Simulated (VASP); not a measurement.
The system is SnAs.

```
Sn As
1.0
     0.00000    2.84050    2.84050
     2.84050    0.00000    2.84050
     2.84050    2.84050    0.00000
Sn As
1 1
Direct
  0.00000 0.00000 0.00000
  0.50000 0.50000 0.50000
```

Base run:

```yaml
Program: VASP 6.6.1
Functional: PBE
Potentials_or_basis: VASP PAW PBE potentials, release 64 (Sn_d, As)
Cutoff: 520 eV
k_mesh: 8 × 8 × 8
Occupations: gaussian, width 0.1 eV
Spin: no spin polarisation
```

Its results: band gap on the k mesh none (metal or under the smearing width); pressure 4.9 GPa.

The run is repeated on the same cell with these changes: k mesh from 8 × 8 × 8 to 4 × 4 × 4. What comes out?

Band gap on the k mesh none (metal or under the smearing width); pressure 4.4 GPa.

Caveats: some runs use coarse meshes.

Cost: of two timed runs behind this (PBE single point; inputs of 2 atoms), the shorter took 6.5 s of wall time and the longer 16 s, on one MPI rank of Intel Xeon Platinum 8488C (Sapphire Rapids). The hosts were shared with other jobs.
